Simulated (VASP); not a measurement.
The system is LaCuSb2.

```
La Cu Sb
1.0
     4.39655    0.00000    0.00000
     0.00000    4.39655    0.00000
     0.00000    0.00000   10.37949
La Cu Sb
2 2 4
Direct
  0.00000 0.50000 0.75071
  0.50000 0.00000 0.24929
  0.50000 0.50000 0.50000
  0.00000 0.00000 0.50000
  0.50000 0.50000 0.00000
  0.00000 0.00000 0.00000
  0.00000 0.50000 0.35664
  0.50000 0.00000 0.64336
```

The cell is a database's computed one.

- Program: VASP 6.6.1
- Task: relaxation of cell and atoms
- Functional: LDA
- Potentials or basis: VASP PAW LDA potentials, release 64 (La, Cu, Sb)
- Cutoff: 600 eV
- k mesh: 8 × 8 × 4
- Occupations: methfessel-paxton, width 0.1 eV
- Spin: no spin polarisation

At the start: pressure -4.7 GPa; volume 25.08 Å³/atom.

Q: Where does the relaxation end?

A: Over 12 steps the energy falls by 26.0 meV/atom and the volume is 23.47 Å³/atom (-6.4 %); space group P4/nmm (No. 129, to 0.05 Å).

The path:
| step | energy change (eV) | largest force (eV/Å) | pressure (GPa) | volume (Å³) |
| --- | --- | --- | --- | --- |
| 1 | 0.0000 | 0.2643 | -4.67 | 200.63 |
| 2 | -0.0862 | 0.4947 | 4.27 | 180.14 |
| 3 | -0.1923 | 0.2549 | -0.02 | 188.45 |
| 4 | -0.1922 | 0.2616 | 0.13 | 188.21 |
| 5 | -0.2006 | 0.1696 | 0.10 | 188.02 |
| 6 | -0.2059 | 0.0209 | 0.10 | 187.71 |
| 7 | -0.2072 | 0.0038 | -0.17 | 188.19 |
| 8 | -0.2072 | 0.0086 | -0.19 | 188.24 |
| 9 | -0.2079 | 0.0221 | 0.05 | 187.59 |
| 10 | -0.2079 | 0.0209 | 0.03 | 187.64 |
| 11 | -0.2079 | 0.0161 | 0.00 | 187.68 |
| 12 | -0.2080 | 0.0098 | -0.02 | 187.72 |

Final structure:
```cif
data_structure
_symmetry_space_group_name_H-M 'P 1'
_symmetry_Int_Tables_number 1
_cell_length_a 4.3098
_cell_length_b 4.3098
_cell_length_c 10.1065
_cell_angle_alpha 90.000
_cell_angle_beta 90.000
_cell_angle_gamma 90.000
_cell_volume 187.72
loop_
_atom_site_label
_atom_site_type_symbol
_atom_site_fract_x
_atom_site_fract_y
_atom_site_fract_z
_atom_site_occupancy
La1 La 0.00000 0.50000 0.74698 1
La2 La 0.50000 0.00000 0.25302 1
Cu1 Cu 0.50000 0.50000 0.50000 1
Cu2 Cu 0.00000 0.00000 0.50000 1
Sb1 Sb 0.50000 0.50000 0.00000 1
Sb2 Sb 0.00000 0.00000 0.00000 1
Sb3 Sb 0.00000 0.50000 0.35319 1
Sb4 Sb 0.50000 0.00000 0.64681 1
```

Run time: the LDA cell relaxation behind this (8 atoms in its input) took 33 min (wall time) on 2 MPI ranks of Intel Xeon Platinum 8259CL (Skylake/Cascade Lake). Command: `mpirun -np 2 vasp_std > vasp.out`. The host was shared with other jobs.
